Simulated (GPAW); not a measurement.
# InP (F-43m) in GPAW: settings compared

The runs below take InP through band structure, equation of state, G0W0 quasiparticle levels, with optPBE-vdW, LDA, PBE.

All numbers are computed with GPAW 26.7.0; they aren't measurements. Logs are shortened: lines on timing, memory, paths and dates and some standing lists are left out, and cuts for length are marked. The log counts tension as positive stress, the text compression.

**What was measured.**

A printed reference work, data compilation reports, for a bulk crystal of InP at 1.6 K: band gap 1.4236 eV (direct).

How close the calculation comes is told below.

### 1 Starting point

Symmetry: F-43m, No. 216, cubic system. Conventional cell: a = 5.861 Å, b = 5.861 Å, c = 5.861 Å, α = 90.00°, β = 90.00°, γ = 90.00°. Around In (site symmetry -43m) lie 4 P at 2.54 Å. Around P (site symmetry -43m) lie 4 In at 2.54 Å.

### 2 Band structure, optPBE-vdW, spin-orbit coupling, no magnetisation

The input, run.py:

```python
import numpy as np
from ase import Atoms
from ase.dft.bandgap import bandgap
from ase.io import write
from gpaw import GPAW, PW
from gpaw.spinorbit import soc_eigenstates

atoms = Atoms(['In', 'P'],
              cell=[[0.0, 2.9305, 2.9305],
                    [2.9305, 0.0, 2.9305],
                    [2.9305, 2.9305, 0.0]],
              scaled_positions=[[0.0, 0.0, 0.0],
                                [0.75, 0.75, 0.75]],
              pbc=True)

calc = GPAW(mode=PW(600),
            xc={'name': 'optPBE-vdW', 'backend': 'libvdwxc'},
            kpts={'size': (6, 6, 6), 'gamma': True},
            occupations={'name': 'fermi-dirac', 'width': 0.05},
            nbands=18,
            convergence={'density': 1e-05, 'energy': 1e-05},
            maxiter=150,
            txt='gpaw.txt')
atoms.calc = calc
energy = atoms.get_potential_energy()
forces = atoms.get_forces()
calc.write('gs.gpw')
write('result.traj', atoms)
print(f'Energy: {energy:.6f} eV')
print('Forces (eV/A):')
print(forces.round(4))
print('Fermi level:', round(calc.get_fermi_level(), 4), 'eV')
print(f'Gap: {bandgap(calc)[0]:.4f} eV, direct: {bandgap(calc, direct=True)[0]:.4f} eV')

path = atoms.cell.bandpath('GXWKGLUWLK,UX', npoints=60, eps=1e-4)
bs_calc = calc.fixed_density(kpts=path, symmetry='off', nbands=30,
                             convergence={'bands': 'CBM+6.0', 'eigenstates': 1e-6}, txt='bands.txt')
bs = bs_calc.band_structure()
bs.write('bs.json')
print(f'Gap on the path: {bandgap(bs_calc)[0]:.4f} eV')

soc = soc_eigenstates(bs_calc, theta=54.7, phi=45)
np.savetxt('soc_bands.dat', soc.eigenvalues(), fmt='%.4f')
mesh = soc_eigenstates('gs.gpw', theta=54.7, phi=45)
np.savetxt('soc_mesh.dat', mesh.eigenvalues(), fmt='%.4f')
print('Fermi level with spin-orbit coupling:', round(mesh.fermi_level, 4), 'eV')
```

Potentials or basis: GPAW PAW data sets (gpaw-data 1.2.1), pw.

Run with:

```
$ OMP_NUM_THREADS=1 python run.py
```

gpaw.txt:

```text
__  _  _
 | _ |_)|_||  |
 |__||  | ||/\| - 26.7.0

Input parameters:
  mode=PW(ecut=600.0),
  convergence={'density': 1e-05, 'energy': 1e-05},
  kpts=MonkhorstPack(size=(6, 6, 6), gamma=True),
  maxiter=150,
  nbands=18,
  occupations=Occupations(name='fermi-dirac', width=0.05),
  xc=XC(name='optPBE-vdW', backend='libvdwxc')

Diagonalizing LCAO Hamiltonian
Converting LCAO to pw mode

                     P

       In

Atoms  # Å, Bohr magnetons
|   | symbol |        x |        y |        z |    initial magnetic moments |
|---|--------|----------|----------|----------|-----------------------------|
| 0 |     In | 0.000000 | 0.000000 | 0.000000 | ( 0.0000,  0.0000,  0.0000) |
| 1 |      P | 4.395750 | 4.395750 | 4.395750 | ( 0.0000,  0.0000,  0.0000) |

Unit cell  # Å
| periodic |        x |        y |        z |  lengths |    angles |
|----------|----------|----------|----------|----------|-----------|
|      yes | 0.000000 | 2.930500 | 2.930500 | 4.144353 | 60.000000 |
|      yes | 2.930500 | 0.000000 | 2.930500 | 4.144353 | 60.000000 |
|      yes | 2.930500 | 2.930500 | 0.000000 | 4.144353 | 60.000000 |

Number of symmetries: 24
Symmetry operations  # r_c * U_cc + t_c -> r_c
|    | kind |            matrix            |
|----|------|------------------------------|
|  0 |  E   |  1, 0, 0,  0, 1, 0,  0, 0, 1 |
|  1 |  σ   |  1, 0, 0,  0, 0, 1,  0, 1, 0 |
|  2 |  σ   |  1, 0,-1,  0, 1,-1,  0, 0,-1 |
|  3 |  C3  |  1, 0,-1,  0, 0,-1,  0, 1,-1 |
|  4 |  C3  |  1,-1, 0,  0,-1, 1,  0,-1, 0 |
|  5 |  σ   |  1,-1, 0,  0,-1, 0,  0,-1, 1 |
|  6 |  σ   |  0, 1, 0,  1, 0, 0,  0, 0, 1 |
|  7 |  C3  |  0, 1, 0,  0, 0, 1,  1, 0, 0 |
|  8 |  C2  |  0, 1,-1,  1, 0,-1,  0, 0,-1 |
|  9 |  S4  |  0, 1,-1,  0, 0,-1,  1, 0,-1 |
| 10 |  C3  |  0, 0, 1,  1, 0, 0,  0, 1, 0 |
| 11 |  σ   |  0, 0, 1,  0, 1, 0,  1, 0, 0 |
| 12 |  S4  |  0, 0,-1,  1, 0,-1,  0, 1,-1 |
| 13 |  C3  |  0, 0,-1,  0, 1,-1,  1, 0,-1 |
| 14 |  S4  |  0,-1, 1,  1,-1, 0,  0,-1, 0 |
| 15 |  C2  |  0,-1, 1,  0,-1, 0,  1,-1, 0 |
| 16 |  C3  |  0,-1, 0,  1,-1, 0,  0,-1, 1 |
| 17 |  S4  |  0,-1, 0,  0,-1, 1,  1,-1, 0 |
| 18 |  S4  | -1, 1, 0, -1, 0, 1, -1, 0, 0 |
| 19 |  C3  | -1, 1, 0, -1, 0, 0, -1, 0, 1 |
| 20 |  C3  | -1, 0, 1, -1, 1, 0, -1, 0, 0 |
| 21 |  S4  | -1, 0, 1, -1, 0, 0, -1, 1, 0 |
| 22 |  σ   | -1, 0, 0, -1, 1, 0, -1, 0, 1 |
| 23 |  C2  | -1, 0, 0, -1, 0, 1, -1, 1, 0 |

BZ-sampling:
  Number of BZ points: 216
  Number of IBZ points: 16

  Monkhorst-Pack size: [6, 6, 6]
  Monkhorst-Pack shift: [0.08333333333333333, 0.08333333333333333, 0.08333333333333333]

K-points  # in reciprocal-cell coordinates
|     |                                coordinates |     weight |
|-----|--------------------------------------------|------------|
|   0 | (  0.00000000,   0.00000000,   0.00000000) | 0.00462963 |
|   1 | (  0.16666667,   0.16666667,   0.00000000) | 0.02777778 |
|   2 | (  0.16666667,   0.16666667,   0.16666667) | 0.03703704 |
|   3 | (  0.33333333,   0.16666667,   0.16666667) | 0.05555556 |
|   4 | (  0.33333333,   0.33333333,  -0.33333333) | 0.05555556 |
|   5 | (  0.33333333,   0.33333333,   0.00000000) | 0.02777778 |
|   6 | (  0.33333333,   0.33333333,   0.16666667) | 0.11111111 |
|   7 | (  0.33333333,   0.33333333,   0.33333333) | 0.03703704 |
|   8 | (  0.50000000,   0.33333333,  -0.33333333) | 0.11111111 |
|   9 | (  0.50000000,   0.33333333,  -0.16666667) | 0.05555556 |
| ... |                                            |            |
|  15 | (  0.50000000,   0.50000000,   0.50000000) | 0.01851852 |

Plane wave coefficients: 1694
Cutoff: 600.0 eV

Spin-components: 1 (collinear spins)
Bands:           18
Projectors:      11
Spin-degeneracy: 2
Datatype:        complex128

Parallelization:
  kpt:    1
  domain: 1
  band:   1

Density:
  Valence electrons: 18.0
  Components: 1
  Grid points: [24 24 24]
  Charge: 0.0  # |e|

Potential:
  Grid points: [24 24 24]

species:
  In:
    name:    Indium
    Z:       49.0
    valence: 13
    core:    36
    charge:  0.0  # [|e|]
    compensation charges:
      type: gauss
      rc: 0.36  # [Å]
      lmax: 2
    cutoffs:
      filter: 2.09  # [Å]
      core: 2.48  # [Å]
    projectors
    | kind |    occ | energy [eV] | rcut [Å] |
    |------|--------|-------------|----------|
    |   5s |  2.000 |      -8.203 |    1.185 |
    |   5p |  1.000 |      -2.521 |    1.244 |
    |   4d | 10.000 |     -18.629 |    1.148 |
    |    s |        |      19.008 |    1.185 |
    |    p |        |      24.691 |    1.244 |
    |    d |        |       8.583 |    1.148 |

    Using partial waves for In as LCAO basis

  P:
    name:    Phosphorus
    Z:       15.0
    valence: 5
    core:    10
    charge:  0.0  # [|e|]
    compensation charges:
      type: gauss
      rc: 0.30  # [Å]
      lmax: 2
    cutoffs:
      filter: 1.69  # [Å]
      core: 1.81  # [Å]
    projectors
    | kind |    occ | energy [eV] | rcut [Å] |
    |------|--------|-------------|----------|
    |   3s |  2.000 |     -13.968 |    0.953 |
    |   3p |  3.000 |      -5.506 |    0.953 |
    |    s |        |      13.244 |    0.953 |
    |    p |        |      21.705 |    0.953 |
    |    d |        |       0.000 |    0.953 |

    Using partial waves for P as LCAO basis

Reference energy: -169278.333319  # eV

eigensolver:
  PPCG
  Converge bands: occupied
  niter=2

density mixing:
  MSR1-Mixer
  Pratt-step length: 0.05
  Maximum mixing coefficient: 0.75
  Old densities: 10
  SVD Regularization: 0.005
  Good broyden scale: 1.0
  Trust region scale: 1.0
  Backstep threshold: 4.0
  History deletion threshold: 6.0
  Fourier metric: weight=20.0, sigma=0.015

occupation numbers:
  Fermi-Dirac:
    width: 0.0500  # eV

poisson solver:
  ecut: 4800.0  # eV

xc functional:
  name: vdW-optPBE with libvdwxc
  Mode: serial
  Semilocal: GGA_X_OPTPBE_VDW+LDA_C_PW with 2 nearest neighbor stencil
  Corresponding non-local functional: vdW-DF
  Local blocksize: 48 x 48 x 48
  PAW datasets: PBE

convergence criteria:
- Maximum integral of absolute [dens]ity change: 1e-05 electrons / valence electron
- Maximum [total energy] change in last 3 cyles: 1e-05 eV / valence electron
- Maximum integral of absolute [eigenst]ate change: 4e-08 eV^2 / valence electron
maximum number of iterations: 150

SCF iterations
|iter     | |      energy | eigst |  dens |
|---------|-|-------------|-------|-------|
|iter:   1| |  -38.137602 | -0.31 |       |
|iter:   2| |  -38.056422 | -2.21 | -1.10 |
|iter:   3| |  -37.769269 | -1.64 | -1.14 |
|iter:   4| |  -37.771027 | -3.14 | -1.76 |
|iter:   5| |  -37.771361 | -3.84 | -2.24 |
|iter:   6| |  -37.771417 | -5.52 | -3.02 |
|iter:   7| |  -37.771424c| -6.59 | -3.60 |
|iter:   8| |  -37.771424c| -7.91c| -4.62 |
|iter:   9| |  -37.771424c| -8.40c| -5.26c|

Converged in 9 steps
Energy contributions relative to reference atoms: (reference = -169278.333319)

Energy contributions:
  Kinetic:          28.517734
  Coulomb:         -25.877464
  Zero:             -0.020641
  External:          0.000000
  Xc:              -40.391049
  Entropy:          -0.000010
  Spinorbit:         0.000000
  ----------------------------
  Free energy:     -37.771429
  Extrapolated:    -37.771424

dipole moment: (-16.853367, -16.853367, -16.853367)  # |e|*Ang

Fermi level: 5.300
Eigenvalues  # (at kpt = [0.000, 0.000, 0.000])
| band index |      eig [eV] | occ [0-2] |
|------------|---------------|-----------|
|          0 |        -9.355 |     2.000 |
|          1 |        -9.355 |     2.000 |
|          2 |        -9.355 |     2.000 |
|          3 |        -9.204 |     2.000 |
|          4 |        -9.204 |     2.000 |
|          5 |        -6.575 |     2.000 |
[... 10 lines left out ...]
|         16 |        16.147 |     0.000 |
|         17 |        16.147 |     0.000 |

Gap: 0.721 eV
Transition (v -> c):
  (s=0, k=0, n=8, [0.00, 0.00, 0.00]) -> (s=0, k=0, n=9, [0.00, 0.00, 0.00])
No difference between direct/indirect transitions

Forces  # eV/Ang
|       x |        y |        z |
|---------|----------|----------|
| 0.00000 |  0.00000 | -0.00000 |  # In   0
| 0.00000 | -0.00000 |  0.00000 |  # P    1

# Writing to gs.gpw (mode='')
```

stdout:

```text
Energy: -37.771424 eV
Forces (eV/A):
[[ 0.  0. -0.]
 [ 0. -0.  0.]]
Fermi level: 5.3003 eV
Gap: 0.7211 eV, direct: 0.7211 eV
Gap on the path: 0.7211 eV
Fermi level with spin-orbit coupling: 5.3081 eV
```

bands.txt:

```text
Diagonalizing LCAO Hamiltonian
Converting LCAO to pw mode
convergence criteria:
- Maximum integral of absolute [eigenst]ate change: 1e-06 eV^2 / valence electron
maximum number of iterations: 150

SCF iterations
|iter     | |      energy | eigst |  dens |
[... 66 lines left out ...]
         [0.42857143, 0.42857143, 0.64285714],
         [0.41071429, 0.41071429, 0.67857143],
         [0.39285714, 0.39285714, 0.71428571],
         [0.375     , 0.375     , 0.75      ],
         [0.625     , 0.25      , 0.625     ],
         [0.59375   , 0.1875    , 0.59375   ],
         [0.5625    , 0.125     , 0.5625    ],
         [0.53125   , 0.0625    , 0.53125   ],
         [0.5       , 0.        , 0.5       ]])),
  maxiter=150,
  nbands=30,
  occupations=Occupations(name='fermi-dirac', width=0.05),
  symmetry=Symmetry(point_group=False, time_reversal=False),
  xc=XC(name='optPBE-vdW', backend='libvdwxc')
```

Run time: 40 s. Hardware: 1 thread of Arm Neoverse V1, shared host; peak memory 0.28 GiB.

What came out:

```
Free energy             : -37.7714 eV
Band gap on the k mesh  : 0.69 eV, direct
Band gap along the path : 0.69 eV, direct
```

Levels at the corners of the path, in eV from the valence-band top:
```csv
point,band 15,band 16,band 17,band 18,band 19,band 20,band 21,band 22
Γ,0.00,0.00,0.00,0.00,0.69,0.69,3.74,3.74
X,-2.40,-2.40,-2.29,-2.29,1.76,1.76,2.27,2.27
W,-3.06,-2.97,-2.91,-2.86,4.27,4.28,4.33,4.36
K,-3.37,-3.27,-1.97,-1.96,2.35,2.36,4.36,4.38
Γ,0.00,0.00,0.00,0.00,0.69,0.69,3.74,3.74
L,-1.06,-1.06,-0.94,-0.94,1.49,1.49,4.69,4.69
U,-3.37,-3.27,-1.97,-1.96,2.35,2.36,4.36,4.38
W,-3.06,-2.97,-2.91,-2.86,4.27,4.28,4.33,4.36
L,-1.06,-1.06,-0.94,-0.94,1.49,1.49,4.69,4.69
K,-3.37,-3.27,-1.97,-1.96,2.35,2.36,4.36,4.38
U,-3.37,-3.27,-1.97,-1.96,2.35,2.36,4.36,4.38
X,-2.40,-2.40,-2.29,-2.29,1.76,1.76,2.27,2.27
```

Caveat: spin-orbit coupling was added after a scalar SCF, so levels and gaps hold it while energy, forces, pressure and moments don't; this program's spin-orbit splittings come out too wide for heavy elements; the PAW data sets were made with another functional, which shifts forces and pressure a little.

### 3 Equation of state, LDA

The input, run.py:

```python
from ase.eos import EquationOfState
from ase.io import Trajectory, read
from ase.units import GPa
from gpaw import GPAW, PW

atoms = read('POSCAR')

traj = Trajectory('eos.traj', 'w')
volumes, energies = [], []
for x in [0.94, 0.96, 0.98, 1.0, 1.02, 1.04, 1.06]:
    a = atoms.copy()
    a.set_cell(atoms.cell * x**(1 / 3), scale_atoms=True)
    calc = GPAW(mode=PW(800),
                xc='LDA',
                kpts={'size': (6, 6, 6), 'gamma': True},
                occupations={'name': 'fermi-dirac', 'width': 0.05},
                setups='hgh',
                nbands=-9,
                convergence={'density': 1e-05, 'energy': 1e-05},
                maxiter=150,
                txt=f'eos-{x:.2f}.txt')
    a.calc = calc
    energies.append(a.get_potential_energy(force_consistent=True))
    volumes.append(a.get_volume())
    p = -a.get_stress()[:3].mean() / GPa
    calc.write(f'eos-{x:.2f}.gpw')
    traj.write(a)
    print(f'{x:.2f} {volumes[-1]:10.4f} A^3 {energies[-1]:14.6f} eV {p:9.3f} GPa', flush=True)

v0, e0, B = EquationOfState(volumes, energies, eos='birchmurnaghan').fit()
print(f'V0 = {v0:.4f} A^3, E0 = {e0:.6f} eV, B0 = {B / GPa:.2f} GPa')
```

The input, POSCAR:

```
InP
1.0
    0.0000000000      2.9305000000      2.9305000000
    2.9305000000      0.0000000000      2.9305000000
    2.9305000000      2.9305000000      0.0000000000
In P
1 1
Direct
    0.0000000000      0.0000000000      0.0000000000
    0.7500000000      0.7500000000      0.7500000000
```

Potentials or basis: HGH pseudopotentials, pw.

Run with:

```
$ OMP_NUM_THREADS=1 python run.py
```

It took 71 s on 1 thread of Arm Neoverse V1, shared host; peak memory 0.19 GiB.

The run converged. Its results:

- Equilibrium volume: 23.46 Å³/atom (rough: see the caveat)
- Bulk modulus: 75 GPa (rough)

Energy against volume, from the lowest point:
```tsv
volume (Å³/atom)	energy (meV/atom)
23.657	0.00
24.160	4.22
24.663	12.69
25.167	24.95
25.670	40.57
26.173	59.16
26.677	80.38
```

Caveat: the minimum lies near or beyond the end of the volumes run; HGH potentials are hard and often keep d shells in the core, so these values are rough.

(Continued in part 2 of 3.)
